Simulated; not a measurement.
# TeAs: moving Te off its site

TeAs, Fm-3m, a = 5.935 Å (as given, not relaxed at this level: -3.0 GPa). The structure is a Materials Project entry; whether it is the stable form wasn't checked. The program: PBEsol, PAW, 420 eV, Γ-centred 14×14×14 mesh on 2 atoms, Gaussian smearing 0.15 eV; no spin polarisation.

```
Te As
1.0
     0.00000    2.96767    2.96767
     2.96767    0.00000    2.96767
     2.96767    2.96767    0.00000
Te As
1 1
Direct
  0.50000 0.50000 0.50000
  0.00000 0.00000 0.00000
```

Atom 1 (Te) moves by x along the unit vector (0.707, 0.707, 0.000), with its periodic images; all else is held. y is the free energy of the cell over the start, F the force along the path summed over the moved atoms. Symmetry makes y even in x.

```tsv
x (Å)	y (meV)	F (eV/Å)
-0.200	?	?
-0.100	13.90	0.28
0.000	0.00	0.00
0.025	0.86	-0.07
0.050	3.44	-0.14
0.075	7.77	-0.21
0.125	21.86	-0.36
0.150	31.70	-0.43
0.175	43.44	-0.51
```

Q: Fit y = c2 x² + c4 x⁴ to the energies of the other rows, give the force constant, and predict energy and force of the missing row.

A: Least squares on the rows shown. y = 1377.5 x² + 1351.4 x⁴. The force constant is 2 c2 = 2.75 eV/Å², for the cell as given, at -3.0 GPa (for all images moving together, not for a lone atom). With two atoms in a cubic cell this is the optical mode at Γ (in a metal it hangs on mesh and smearing): ω = 521.5 √(2 c2/μ) = 126 cm⁻¹ for μ = 47.20 u. The force −dy/dx at the missing row is 0.59 eV/Å (computed 0.58). At x = -0.200 the fit asked for gives 57.26 meV. The run gave 57.10 meV, so the fit is 0.16 meV too high, a small miss on the scale of the series.

Run times: 9 of the runs behind this (PBEsol single point; inputs of 2 atoms) took 8 to 27 s of wall time each (median 25 s), on one thread of Arm Neoverse V1 or Intel Xeon Platinum 8488C (Sapphire Rapids). Launch command: `dft run input.yaml --threads 1 --pin off --max-ram 2560MiB --backend cpu --events-out ev --progress --plain --runs-dir out`. The hosts were shared with other jobs. The program was a development build.
